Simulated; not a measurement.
F in its lowest state found on the top face of a (010) slab of Ge2Pt (Pnnm (No. 58)), 12 planes, outer planes Ge (top) and Ge (bottom); 1 a cell of 17.46 Å², its atoms last:

```
CELL_PARAMETERS angstrom
2.99810 0.00000 0.00000
0.00000 5.82482 0.00000
0.00000 0.00000 30.01111
ATOMIC_POSITIONS crystal
Ge 0.00000 0.16929 0.28323
Pt 0.50000 0.50000 0.30991
Ge 0.00000 0.83071 0.33660
Ge 0.50000 0.33071 0.38774
Pt 0.00000 0.00000 0.41442
Ge 0.50000 0.66929 0.44111
Ge 0.00000 0.17080 0.49146
Pt 0.50000 0.49532 0.51913
Ge 0.00000 0.82611 0.54218
Ge 0.50000 0.31340 0.59561
Pt 0.00000 0.98276 0.61984
Ge 0.50000 0.66088 0.64549
F 0.50000 0.60950 0.70327
```

Computed with DFT PBE, scalar-relativistic, plane waves, PAW. Plane waves to 420 eV, a k mesh through Γ of 10×5×1 on the computed 13-atom cell and Gaussian smearing (0.10 eV); no spin polarisation. The cell repeats along c with a dipole correction in the vacuum.

The clean top face has a work function of 4.56 eV. Adsorption changes the slab's dipole along +c by Δp = -0.2114 e·Å a cell (-1.02 D an adsorbate).

Q: What change of work function does the Helmholtz equation give?

A: A sheet of dipoles makes a step in an electron's potential energy of −e·Δp/(ε0·A), and e/ε0 = 180.95 eV·Å for Δp in e·Å: −180.95 × (-0.2114)/17.46 = +2.19 eV. This is the change of φ(top) − φ(bottom). If the bottom face is unmoved, φ(top) becomes 6.75 eV.

Q: How does that compare with the calculation?

A: φ(top) changes by +2.17 eV and φ(bottom) by -0.02 eV, so their difference changes by +2.19 eV. The bottom face hardly moves.

Q: What does the sign say about the electrons?

A: The change of dipole points into the surface (negative end outward), so the work function rises. Electrons gather on the vacuum side. Δp also holds the adsorbate's own dipole and the moves of the surface atoms, so it isn't a charge transfer alone.

Spin-orbit coupling is left out, which matters for the bands of heavy elements. Spin polarisation was left out, and a magnetic state may lie lower.

Cost: 3 runs of about 60 core-minutes in all, on Arm Neoverse V2 (shared hosts).